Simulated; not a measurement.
# MgSO3 — field gradients at the nuclei

The cell is a computed structure from the Materials Project (it need not be an observed phase).

Space group P2_1/c (No. 14); a = 4.3549, b = 8.7676, c = 6.5097 Å, β = 92.66°.

```csv
site,Wyckoff,site symmetry,x,y,z
Mg,4e,1,0.7644,0.2243,0.0252
S,4e,1,0.7443,0.5736,0.2136
O9,4e,1,0.9101,0.1161,0.3072
O11,4e,1,0.7490,0.3987,0.2505
O12,4e,1,0.6854,0.6449,0.4251
```

One atom of each set is listed.

The numbers come from a DFT calculation (r2SCAN, plane waves and PAW, scalar-relativistic, 500 eV cutoff, Γ-centred 5×3×4 k-points, Fermi–Dirac smearing 0.02 eV).

Conventions: |V_zz| ≥ |V_yy| ≥ |V_xx|, η = (V_xx − V_yy)/V_zz, C_Q = eQV_zz/h.

Mg-25: I = 5/2, Q = 199.4 mb; ³³S: I = 3/2, Q = -69.40 mb; 17O: I = 5/2, Q = -25.58 mb. Q values from Pyykkö, Mol. Phys. 116, 1328 (2018).

Problem. What field gradients does the calculation give at each kind of site?

Solution. 

```
site  atoms                                                          first shell  V_xx, V_yy, V_zz (10²¹ V/m²)     η  C_Q (MHz)
  Mg      4                                                   6 O at 2.09–2.50 Å            -0.43, -1.29, 1.72  0.50       8.31
   S      4                                                   3 O at 1.54–1.56 Å           10.21, 11.05, -21.3  0.04       35.7
  O9      4                                   1 S at 1.56 Å, 2 Mg at 2.11–2.14 Å           -5.31, -7.90, 13.20  0.20      -8.16
 O11      4                                   1 S at 1.55 Å, 2 Mg at 2.09–2.12 Å           -4.86, -8.38, 13.24  0.27      -8.19
 O12      4  1 S at 1.54 Å, 1 Mg at 2.12 Å, angle 118°; also 2 Mg at 2.50–3.32 Å           -5.20, -7.92, 13.12  0.21      -8.12
```

At O9 and O11 V_zz points along its shortest bond, to S (within 5°) in each case. At S V_zz stands upright on the plane through its three neighbours (within 4°). At O12 V_zz points along the shorter of its two bonds, to S (within 4°).

The largest force is 0.6 eV/Å, so the atoms aren't at the calculated equilibrium and relaxing them would move these values.

The run took 67 s of wall time (67 s of CPU time) and 1.1 GiB at its peak, on 1 thread of Arm Neoverse V2 (aarch64; 8 cores open to the job, memory cap 2.5 GiB, no GPU), a shared host with a load of 0.2 a core.
